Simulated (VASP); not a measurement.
# Te4Pt3 (R-3m) in VASP: a series of runs

Aim: see how the results for Te4Pt3 move with the level of theory and the settings. Levels: PBE, r2SCAN. Tasks: single point.

All numbers are computed with VASP 6.6.1; they aren't measurements. Logs are shortened: lines on timing, memory, paths and dates and some standing lists are left out, and cuts for length are marked.

### 1 Starting point

The structure is trigonal, space group R-3m (No. 166). The conventional cell has a = 3.998 Å, b = 3.998 Å, c = 36.122 Å, α = 90.00°, β = 90.00°, γ = 120.00°. Te (site symmetry 3m) has 3 Pt at 2.60 Å as nearest neighbours. Te (site symmetry 3m) is surrounded by 3 Pt at 2.69 Å. Pt (site symmetry -3m) is surrounded by 6 Te at 2.69 Å. Pt (site symmetry 3m) has 3 Te at 2.60 Å and 3 Pt at 2.73 Å as nearest neighbours.

### 2 Single point, PBE

INCAR

```
PREC = Accurate ; ENCUT = 520
EDIFF = 1E-6 ; ISMEAR = -1
SIGMA = 0.02 ; LREAL = False
LASPH = True ; NELM = 80
ALGO = Fast ; ISIF = 2
LWAVE = False ; LCHARG = False
GGA = PE ; NBANDS = 36
```

KPOINTS

```
Automatic mesh
0
Gamma
  6 6 6
```

POSCAR

```
Te4Pt3
1.0
    1.9991701602      1.1542214302     12.0406986967
   -1.9991701602      1.1542214302     12.0406986967
    0.0000000000     -2.3084428603     12.0406986967
Te Pt
4 3
Direct
    0.4463308216      0.4463308216      0.4463308216
    0.5536691784      0.5536691784      0.5536691784
    0.2951839180      0.2951839180      0.2951839180
    0.7048160820      0.7048160820      0.7048160820
    0.0000000000      0.0000000000      0.0000000000
    0.1463958333      0.1463958333      0.1463958333
    0.8536041667      0.8536041667      0.8536041667
```

Potentials or basis: VASP PAW PBE potentials, release 64 (Te, Pt).

Launch:

```
cat potpaw_PBE.64/Te/POTCAR potpaw_PBE.64/Pt/POTCAR > POTCAR
mpirun -np 1 vasp_std > vasp.out
```

OUTCAR:

```text
PREC = Accurate
   ENCUT = 520
   EDIFF = 1E-6
   ISMEAR = -1
   LREAL = False
   LASPH = True
   NELM = 80
   ISIF = 2
   GGA = PE

 ion  position               nearest neighbor table
   1  0.446  0.446  0.446-   6 2.60   6 2.60   6 2.60   7 3.53   7 3.53   7 3.53   4 3.56   4 3.56
                             4 3.56
   2  0.554  0.554  0.554-   7 2.60   7 2.60   7 2.60   6 3.53   6 3.53   6 3.53   3 3.56   3 3.56
                             3 3.56
   3  0.295  0.295  0.295-   5 2.69   5 2.69   5 2.69   2 3.56   2 3.56   2 3.56   4 3.60   4 3.60
                             4 3.60
   4  0.705  0.705  0.705-   5 2.69   5 2.69   5 2.69   1 3.56   1 3.56   1 3.56   3 3.60   3 3.60
                             3 3.60
   5  0.000  0.000  0.000-   4 2.69   4 2.69   3 2.69   3 2.69   4 2.69   3 2.69
   6  0.146  0.146  0.146-   1 2.60   1 2.60   1 2.60   7 2.73   7 2.73   7 2.73   2 3.53   2 3.53
                             2 3.53
   7  0.854  0.854  0.854-   2 2.60   2 2.60   2 2.60   6 2.73   6 2.73   6 2.73   1 3.53   1 3.53
                             1 3.53

  LATTYP: Found a trigonal (rhomboedric) cell.
 ALAT       =    12.2599891331
 COS(alpha) =     0.9468198758

  Lattice vectors:

 A1 = (   1.9991701602,   1.1542214302,  12.0406986967)
 A2 = (  -1.9991701602,   1.1542214302,  12.0406986967)
 A3 = (   0.0000000000,  -2.3084428603,  12.0406986967)

Analysis of symmetry for initial positions (statically):
=====================================================================
 Subroutine PRICEL returns:
 Original cell was already a primitive cell.

 Routine SETGRP: Setting up the symmetry group for a
 trigonal (rhombohedral) supercell.

 Subroutine GETGRP returns: Found 12 space group operations
 (whereof 12 operations were pure point group operations)
 out of a pool of 12 trial point group operations.

The static configuration has the point symmetry D_3d.

Analysis of symmetry for dynamics (positions and initial velocities):
=====================================================================
 Subroutine PRICEL returns:
 Original cell was already a primitive cell.

 Routine SETGRP: Setting up the symmetry group for a
 trigonal (rhombohedral) supercell.

 Subroutine GETGRP returns: Found 12 space group operations
 (whereof 12 operations were pure point group operations)
 out of a pool of 12 trial point group operations.

The dynamic configuration has the point symmetry D_3d.

 Subroutine INISYM returns: Found 12 space group operations
 (whereof 12 operations are pure point group operations),
 and found     1 'primitive' translations

----------------------------------------------------------------------------------------

                                     Primitive cell

  volume of cell :     166.7024

  direct lattice vectors                    reciprocal lattice vectors
     1.999170160  1.154221430 12.040698697     0.250103773  0.144397481  0.027683886
    -1.999170160  1.154221430 12.040698697    -0.250103773  0.144397481  0.027683886
     0.000000000 -2.308442860 12.040698697     0.000000000 -0.288794961  0.027683886

  length of vectors
    12.259989133 12.259989133 12.259989133     0.290118816  0.290118816  0.290118816

  position of ions in fractional coordinates (direct lattice)
     0.446330822  0.446330822  0.446330822
     0.553669178  0.553669178  0.553669178
     0.295183918  0.295183918  0.295183918
     0.704816082  0.704816082  0.704816082
     0.000000000  0.000000000  0.000000000
     0.146395833  0.146395833  0.146395833
     0.853604167  0.853604167  0.853604167

  ion indices of the primitive-cell ions
   primitive index   ion index
                 1           1
                 2           2
                 3           3
                 4           4
                 5           5
                 6           6
                 7           7

----------------------------------------------------------------------------------------

 KPOINTS: Automatic mesh

Automatic generation of k-mesh.
 Grid dimensions read from file:
 generate k-points for:    6    6    6

 Generating k-lattice:

  Cartesian coordinates                     Fractional coordinates (reciprocal lattice)
     0.041683962  0.024066247  0.004613981     0.166666667 -0.000000000  0.000000000
    -0.041683962  0.024066247  0.004613981    -0.000000000  0.166666667  0.000000000
     0.000000000 -0.048132494  0.004613981    -0.000000000 -0.000000000  0.166666667

  Length of vectors
     0.048353136  0.048353136  0.048353136

  Shift w.r.t. Gamma in fractional coordinates (k-lattice)
     0.000000000  0.000000000  0.000000000

 Subroutine IBZKPT returns following result:
 ===========================================

 Found     32 irreducible k-points:

 Following reciprocal coordinates:
            Coordinates               Weight
  0.000000  0.000000  0.000000      1.000000
  0.166667 -0.000000 -0.000000      6.000000
  0.333333 -0.000000 -0.000000      6.000000
  0.500000  0.000000  0.000000      3.000000
  0.166667  0.166667  0.000000      6.000000
  0.333333  0.166667  0.000000     12.000000
[... 16 lines left out ...]
  0.500000  0.500000  0.166667      6.000000
 -0.333333  0.500000  0.166667     12.000000
 [... further k-points ...]
   k-points           NKPTS =     32   k-points in BZ     NKDIM =     32   number of bands    NBANDS=     36
   number of dos      NEDOS =    301   number of ions     NIONS =      7
   total plane-waves  NPLWV = 884736
   dimension x,y,z NGX =    96 NGY =   96 NGZ =   96
   dimension x,y,z NGXF=   192 NGYF=  192 NGZF=  192
   ions per type =               4   3
   NGX,Y,Z   is equivalent  to a cutoff of  13.02, 13.02, 13.02 a.u.
   NGXF,Y,Z  is equivalent  to a cutoff of  26.04, 26.04, 26.04 a.u.
 SYSTEM =  unknown system
   PREC   = accura    normal or accurate (medium, high low for compatibility)
   ISTART =      0    job   : 0-new  1-cont  2-samecut
   ICHARG =      2    charge: 1-file 2-atom 10-const
   ISPIN  =      1    spin polarized calculation?
   LNONCOLLINEAR =      F non collinear calculations
   LSORBIT =      F    spin-orbit coupling
   LASPH  =      T    aspherical Exc in radial PAW
   ENCUT  =  520.0 eV  38.22 Ry    6.18 a.u.  22.80 22.80 22.80*2*pi/ulx,y,z
   NELM   =     80;   NELMIN=  2; NELMDL= -5     # of ELM steps
   EDIFF  = 0.1E-05   stopping-criterion for ELM
   LREAL  =      F    real-space projection
   EDIFFG = 0.1E-04   stopping-criterion for IOM
   NSW    =      0    number of steps for IOM
   IBRION =     -1    ionic relax: 0-MD 1-quasi-New 2-CG
   NFREE  =      0    steps in history (QN), initial steepest desc. (CG)
   ISIF   =      2    stress and relaxation
   ISYM   =      2    0-nonsym 1-usesym 2-fastsym
   POTIM  = 0.5000    time-step for ionic-motion
   TEBEG  =    0.0;   TEEND  =   0.0 temperature during run
   PSTRESS=    0.0 pullay stress
   NELECT =      54.0000    total number of electrons
   NUPDOWN=      -1.0000    fix difference up-down
   EMIN   =  10.00;   EMAX   =-10.00  energy-range for DOS
   EFERMI =   0.00;   METHOD = LEGACY
   ISMEAR =    -1;   SIGMA  =   0.02  broadening in eV -4-tet -1-fermi 0-gaus
   EFERMI_NEDOS =   21; number of points for ismear=-14 and -15
   IALGO  =     68    algorithm
   IMIX   =      4    mixing-type and parameters
     AMIX     =   0.40;   BMIX     =  1.00
     AMIX_MAG =   1.60;   BMIX_MAG =  1.00
  volume/ion in A,a.u.               =      23.81       160.71
  Fermi-wavevector in a.u.,A,eV,Ry     =   1.124326  2.124668 17.199237  1.264108
  Thomas-Fermi vector in A             =   2.260997
   LORBIT       =      0    0 simple, 1 ext, 2 COOP (PROOUT), +10 PAW based schemes
   GGA     = PE    functional components
   LHFCALC =     F    Hartree Fock is set to
   AEXX    =    0.0000 exact exchange contribution
   IVDW    =     0    specifies the selected vdW correction
   LEPSILON=     F    determine dielectric tensor
   LRPA    =     F    only Hartree local field effects (RPA)
 non-spin polarized calculation
 RMM-DIIS sequential band-by-band and
  energy-cutoff  :      520.00
  volume of cell :      166.70
 maximum number of plane-waves:      4530
 NGX is ok and might be reduce to    96
   NGX = 45   NGY = 45   NGZ = 45

 number of electron      54.0000001 magnetization

 Free energy of the ion-electron system (eV)
  ---------------------------------------------------
  ext. energy  EPLUGINS =         0.00000000
  ---------------------------------------------------
  free energy    TOTEN  =       -33.47525641 eV

  energy without entropy =      -33.47194634  energy(sigma->0) =      -33.47360138

 E-fermi :   8.2240     XC(G=0): -10.6401

 val. band max:        8.2105330709   @ k =  -0.3333  -0.3333   0.1667
 cond. band min:       8.2575217543   @ k =  -0.1667   0.3333   0.1667
 fundamental gap:      0.0469886834
 Fermi energy:         8.2239790008

 k-point     1 :       0.0000    0.0000    0.0000
  band No.  band energies     occupation
      1      -5.3022      2.00000
      2      -4.4913      2.00000
      3      -4.2409      2.00000
      4      -2.8141      2.00000
      5       1.6258      2.00000
      6       2.7831      2.00000
[... 28 lines left out ...]
     35      13.2239      0.00000
     36      13.9459      0.00000

 k-point     2 :       0.1667   -0.0000   -0.0000
  band No.  band energies     occupation
      1      -5.0085      2.00000
      2      -4.2522      2.00000
      3      -4.0566      2.00000
      4      -2.8331      2.00000
      5       1.8991      2.00000
      6       2.5540      2.00000
[... 28 lines left out ...]
     35      13.6146      0.00000
     36      14.1525      0.00000

 k-point     3 :       0.3333   -0.0000   -0.0000
  band No.  band energies     occupation
      1      -4.2542      2.00000
      2      -3.6895      2.00000
      3      -3.6412      2.00000
      4      -2.9230      2.00000
      5       1.9405      2.00000
      6       2.1552      2.00000
[... 28 lines left out ...]
     35      13.1733      0.00000
     36      13.3463      0.00000

 k-point     4 :       0.5000    0.0000    0.0000
  band No.  band energies     occupation
      1      -3.6121      2.00000
      2      -3.4899      2.00000
      3      -3.2201      2.00000
      4      -3.1783      2.00000
      5       1.5168      2.00000
      6       1.7401      2.00000
[... 28 lines left out ...]
     35      12.9201      0.00000
     36      12.9321      0.00000

 k-point     5 :       0.1667    0.1667    0.0000
  band No.  band energies     occupation
      1      -5.0027      2.00000
      2      -4.3130      2.00000
      3      -3.9881      2.00000
      4      -2.8501      2.00000
      5       1.9505      2.00000
      6       2.5470      2.00000
[... 655 lines left out ...]
 k-point    22 :      -0.1667    0.3333    0.1667
  band No.  band energies     occupation
      1      -3.7059      2.00000
      2      -3.5087      2.00000
      3      -3.2390      2.00000
      4      -3.0609      2.00000
      5       1.8620      2.00000
      6       1.9985      2.00000
[... 28 lines left out ...]
     35      13.9381      0.00000
     36      14.0892      0.00000

 k-point    23 :       0.5000    0.5000    0.1667
  band No.  band energies     occupation
      1      -4.1908      2.00000
      2      -3.9580      2.00000
      3      -3.3379      2.00000
      4      -3.0234      2.00000
      5       1.8282      2.00000
      6       2.1570      2.00000
[... 28 lines left out ...]
     35      13.3262      0.00000
     36      13.9790      0.00000

 k-point    24 :      -0.3333    0.5000    0.1667
  band No.  band energies     occupation
      1      -3.6537      2.00000
      2      -3.5951      2.00000
      3      -3.1808      2.00000
      4      -3.0836      2.00000
      5       1.8521      2.00000
      6       1.9565      2.00000
[... 28 lines left out ...]
     35      13.9751      0.00000
     36      14.0022      0.00000

 [... further k-points ...]

------------------------ aborting loop because EDIFF is reached ----------------------------------------

  FORCE on cell =-STRESS in cart. coord.  units (eV):
  Direction    XX          YY          ZZ          XY          YZ          ZX
  --------------------------------------------------------------------------------------
  -------------------------------------------------------------------------------------
  Total        3.8648658      3.8648658      2.5387697      0.0000000      0.0000000      0.0000000
  in kB       37.1452404     37.1452404     24.4001256      0.0000000      0.0000000      0.0000000
  external PRESSURE =      32.8968688 kB  Pullay stress =       0.0000000 kB

 VOLUME and BASIS-vectors are now :
 -----------------------------------------------------------------------------
  energy-cutoff  :      520.00
  volume of cell :      166.70
      direct lattice vectors                 reciprocal lattice vectors
     1.999170160  1.154221430 12.040698697     0.250103773  0.144397481  0.027683886
    -1.999170160  1.154221430 12.040698697    -0.250103773  0.144397481  0.027683886
     0.000000000 -2.308442860 12.040698697     0.000000000 -0.288794961  0.027683886

 POSITION                                       TOTAL-FORCE (eV/Angst)
 -----------------------------------------------------------------------------------
      0.00000      0.00000     16.12240         0.000000     -0.000000     -0.240331
      0.00000      0.00000     19.99969         0.000000      0.000000      0.240331
      0.00000      0.00000     10.66266         0.000000     -0.000000     -0.162493
      0.00000      0.00000     25.45943         0.000000      0.000000      0.162493
      0.00000      0.00000      0.00000         0.000000      0.000000     -0.000000
      0.00000      0.00000      5.28812         0.000000      0.000000      0.020792
      0.00000      0.00000     30.83397         0.000000     -0.000000     -0.020792
 -----------------------------------------------------------------------------------
    total drift:                               -0.000000      0.000000      0.000000

  FREE ENERGIE OF THE ION-ELECTRON SYSTEM (eV)
  ---------------------------------------------------
  free  energy   TOTEN  =       -33.4752564125 eV

  energy  without entropy=      -33.4719463406  energy(sigma->0) =      -33.47360138
```

Run time: 32 min. Hardware: 1 thread of Intel Xeon 6975P-C (Granite Rapids), shared host; peak memory 1.5 GiB.

Results:

```yaml
Free_energy: -33.4753 eV
Pressure: 3.3 GPa
Largest_force: 0.240 eV/Å
Band_gap_on_the_k_mesh: none (metal or under the smearing width)
```

Forces in eV/Å, atoms in the order of the input:
```
Te   0.000  0.000 -0.240
Te   0.000  0.000  0.240
Te   0.000  0.000 -0.162
Te   0.000  0.000  0.162
Pt   0.000  0.000  0.000
Pt   0.000  0.000  0.021
Pt   0.000  0.000 -0.021
```

Stress tensor (GPa, compression positive):
```
3.71 0.00 0.00
0.00 3.71 0.00
0.00 0.00 2.44
```

Levels at points of the mesh, in eV from the Fermi level:
| k point | band 23 | band 24 | band 25 | band 26 | band 27 | band 28 | band 29 | band 30 | band 31 | band 32 |
| --- | --- | --- | --- | --- | --- | --- | --- | --- | --- | --- |
| (0.00, 0.00, 0.00) | -0.47 | -0.47 | 0.81 | 0.81 | 1.17 | 2.06 | 2.06 | 2.31 | 2.36 | 2.36 |
| (0.50, 0.00, 0.00) | -2.44 | -2.33 | -1.75 | -1.48 | -0.91 | -0.50 | 0.93 | 1.71 | 1.89 | 3.25 |
| (0.50, 0.50, 0.00) | -2.47 | -2.19 | -1.74 | -1.55 | -1.30 | 0.10 | 1.11 | 1.34 | 2.56 | 2.61 |
| (0.50, 0.50, 0.50) | -0.49 | -0.49 | 0.07 | 0.97 | 0.97 | 1.65 | 1.65 | 2.68 | 2.68 | 2.95 |

### 3 Single point, r2SCAN

POSCAR is that of step 2.

INCAR.step1

```
  PREC = Accurate
  ENCUT = 520
  ISMEAR = -1
  SIGMA = 0.02
  LREAL = False
  LASPH = True
  NELM = 60
  NBANDS = 36
  GGA = PE
  ALGO = Normal
  EDIFF = 1E-4
  LWAVE = True
  LCHARG = False
```

INCAR.step2

```
  PREC = Accurate
  ENCUT = 520
  EDIFF = 1E-7
  ISMEAR = -1
  SIGMA = 0.02
  LREAL = False
  LASPH = True
  NELM = 60
  ALGO = Normal
  ISIF = 2
  LWAVE = False
  LCHARG = False
  METAGGA = R2SCAN
  LMIXTAU = True
  NBANDS = 36
  ISTART = 1
```

KPOINTS is that of step 2.

Potentials or basis: VASP PAW PBE potentials, release 64 (Te, Pt).

Launch:

```
cat potpaw_PBE.64/Te/POTCAR potpaw_PBE.64/Pt/POTCAR > POTCAR
cp INCAR.step1 INCAR
mpirun -np 1 vasp_std > vasp.out
cp INCAR.step2 INCAR
mpirun -np 1 vasp_std > vasp.out
```

Wall time 1.9 h (1 thread of Intel Xeon 6975P-C (Granite Rapids), shared host); peak memory 1.9 GiB.

The run converged. Its results:

```
Free energy            : -259.1447 eV
Pressure               : 1.4 GPa
Largest force          : 0.065 eV/Å
Band gap on the k mesh : none (metal or under the smearing width)
```

Forces on the atoms (eV/Å):
```
Te   0.000  0.000  0.007
Te   0.000  0.000 -0.007
Te   0.000  0.000  0.017
Te   0.000  0.000 -0.017
Pt   0.000  0.000  0.000
Pt   0.000  0.000 -0.065
Pt   0.000  0.000  0.065
```

Levels at points of the mesh, in eV from the Fermi level:
```csv
k point,band 23,band 24,band 25,band 26,band 27,band 28,band 29,band 30,band 31,band 32
"(0.00, 0.00, 0.00)",-0.57,-0.57,0.83,0.83,1.21,2.13,2.13,2.47,2.47,2.56
"(0.50, 0.00, 0.00)",-2.61,-2.49,-1.89,-1.54,-0.97,-0.50,1.03,1.78,1.99,3.47
"(0.50, 0.50, 0.00)",-2.64,-2.30,-1.88,-1.65,-1.37,0.09,1.17,1.44,2.67,2.84
"(0.50, 0.50, 0.50)",-0.59,-0.59,0.09,0.99,0.99,1.71,1.71,2.80,2.80,3.14
```

Caveat: the PAW data sets were made with another functional, which shifts forces and pressure a little. Spin-orbit coupling is left out, which matters for the levels of Pt, Te.
